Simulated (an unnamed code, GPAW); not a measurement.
MgSe: energy against volume and a worked fit

The structure is cubic, space group Fm-3m (No. 225). Conventional cell: a = 5.451 Å, b = 5.451 Å, c = 5.451 Å, α = 90.00°, β = 90.00°, γ = 90.00°. Se (site symmetry m-3m) has 6 Mg at 2.73 Å as nearest neighbours. Around Mg (site symmetry m-3m) lie 6 Se at 2.73 Å.

The cell was scaled at fixed shape and fractions and run with GPAW, the program's PAW data sets (release 1.2.1) made for this functional, cutoff 800 eV; LDA, k mesh 8 × 8 × 8 on the cell of 2 atoms, fermi-dirac occupations of 0.05 eV, no spin polarisation, no spin-orbit coupling. Energies are those that the program minimises, any entropy of the smearing included.

| V (Å³/atom) | energy over the lowest row (meV/atom) |
| --- | --- |
| 19.0312 | 3.55 |
| 19.4361 | 0.00 |
| 19.8410 | 0.24 |
| 20.2460 | ? |
| 20.6509 | 10.58 |
| 21.0558 | 20.04 |
| 21.4607 | 31.98 |

**Question.** Fit the third-order Birch-Murnaghan form, give V0, B0 and B′, and predict the energy left open.

**Answer.** With y = (V0/V)^(2/3), E = E0 + (9 V0 B0/16) [(y - 1)³ B′ + (y - 1)² (6 - 4y)]. Least squares through the rows shown give V0 = 19.6102 Å³/atom, E0 = -0.34 meV, B0 = 69.21 GPa (1 eV/Å³ = 160.218 GPa) and B′ = 4.13, with a largest miss of 0.00 meV. At V = 20.2460 the form with these constants gives 3.88 meV; the run gave 3.88 meV an atom. Other set-ups at this level, from all their volumes (Å³/atom, GPa): unnamed code, all-electron LAPW, scalar-relativistic: V0 19.597, B0 69.03.

The fitted minimum lies at a smaller volume than the listed cell, so that cell is slightly stretched for this functional. This is the direction expected from LDA's usual overbinding, if the listed cell is close to the experimental one. The curve rises more steeply on compression than on expansion because the short-range repulsion between closed-shell ions grows faster than the Madelung attraction. The modest stiffness fits a largely ionic solid with a big, polarisable selenide anion; MgO, with its shorter bonds and compact anion, is much harder to compress.

With B′ close to 4, the third-order term adds little to the second-order form. The recovered energy is an interpolation between computed neighbours, so it confirms a smooth curve but says little about strong compression. The close match in V0 and B0 with the all-electron result suggests that the PAW data sets add little error here, though it cannot vouch for LDA itself. Nor does a minimum in volume establish rock salt as the ground state, since tetrahedrally coordinated polymorphs of MgSe are close competitors.

Wall times with 2 atoms in the input: LDA equation of state in the unnamed code, 10 s on one thread of AMD EPYC 9R45 (Zen 5). The times give a sense of scale. The hosts were shared, and the unnamed code was a development build.
